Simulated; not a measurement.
A calculation with the program of Cr (ASE script, structure from a POSCAR):

The input run.py:

```python
import json

import ase.io
import numpy as np
from ase.calculators.calculator import CalculationFailed, Calculator
from ase.stress import full_3x3_to_voigt_6_stress
from ase.units import GPa

import dft as az

class DftCalculator(Calculator):
    implemented_properties = ["energy", "free_energy", "forces", "stress", "magmom"]

    def calculate(self, atoms, properties, system_changes):
        super().calculate(atoms, properties, system_changes)
        structure = atoms.copy()
        structure.set_constraint()
        structure.set_momenta(None)
        structure.set_masses(None)
        outcome = (
            az.Crystal.from_ase(structure)
            .calculation()
            .basis(xc_grid=2)
            .kpoints(12, 12, 12)
            .functional("pbesol")
            .pseudopotentials(kind="paw", partial_waves="polarizable")
            .hubbard(double_counting="fll")
            .hubbard("Cr", "d", u_eff=3.5)
            .spin("collinear")
            .scf(tolerance=2e-10)
            .occupations(method="methfessel_paxton", width=0.15)
            .forces()
            .stress()
            .run(threads=2)
        )
        if not outcome.report["converged"]:
            raise CalculationFailed("SCF not converged")
        report = outcome.report
        self.results = {
            "free_energy": report["lagrangian_ev"],
            "energy": report["lagrangian_ev"],
            "forces": np.array(report["forces_ev_ang"]),
            "stress": -GPa * full_3x3_to_voigt_6_stress(report["stress_gpa"]),
            "magmom": report["magnetization_mub"],
        }

np.set_printoptions(precision=5, suppress=True, linewidth=110)
atoms = ase.io.read("POSCAR", format="vasp")
atoms.set_initial_magnetic_moments([1.86])
atoms.calc = DftCalculator()
print(f"free energy {atoms.get_potential_energy():.6f} eV")
print("forces (eV/A)", atoms.get_forces(), sep="\n")
print("stress (GPa, Voigt, tension positive)", atoms.get_stress() / GPa, sep="\n")
print(f"moment {atoms.get_magnetic_moment():.4f} muB")
```

Contents of POSCAR:

```
Cr
1.0
   -1.4844496776      1.4844496776      1.4844496776
    1.4844496776     -1.4844496776      1.4844496776
    1.4844496776      1.4844496776     -1.4844496776
Cr
1
Direct
    0.0000000000      0.0000000000      0.0000000000
```

Potentials or basis: built-in PAW polarizable.

Command:

```sh
$ python run.py
```

Problem. Write the same calculation in another form: native input, structure typed inline.

Solution. As run:

Contents of input.yaml:

```yaml
crystal:
  lattice:
    - [-1.4844496776, 1.4844496776, 1.4844496776]
    - [1.4844496776, -1.4844496776, 1.4844496776]
    - [1.4844496776, 1.4844496776, -1.4844496776]
  atoms:
    - { symbol: Cr, position: [0.0, 0.0, 0.0], spin: 1.86 }
hamiltonian:
  xc: pbesol
  pseudopotentials: { kind: paw, partial_waves: polarizable }
  hubbard: { sites: [{ species: Cr, l: d, u_eff: 3.5 }], double_counting: fll }
magnetization:
  spin_polarized: true
kpoints:
  mp_grid: { grid: [12, 12, 12] }
scf:
  occupations: { method: methfessel_paxton, width: 0.15 }
output:
  forces: true
  stress: true
  eigenvalues: true
```

Potentials or basis: built-in PAW polarizable.

Launch:

```console
$ dft run input.yaml --threads 2 --pin off --max-ram 5120MiB --backend cpu --events-out ev --progress --plain --runs-dir out
```

Both were run:

|  | ASE script, structure from a POSCAR | native input, structure typed inline |
| --- | --- | --- |
| Pressure | 56.6 GPa | 56.6 GPa |
| Net moment | 4.12 μB per cell | 4.12 μB per cell |
| Absolute moment | 4.12 μB per cell | 4.12 μB per cell |
| Site moments | Cr +3.62 μB | Cr +3.62 μB |

Keys that steer only the numerical path or the files written may differ.

Caveat: the magnetic or orbital state may not be the lowest; the pressure on the cell as given is tens of GPa; the PAW data sets come from PBE, with cores solved anew for the run's functional, which leaves a small shift of forces and pressure; the U is typed as a test and isn't derived for this compound.

Timing: of two timed runs behind this (PBEsol+U single point), the shorter needed 7.6 s of wall time and the longer 8.7 s, on 2 threads of Arm Neoverse V1. The hosts were shared, and the program was a development build.
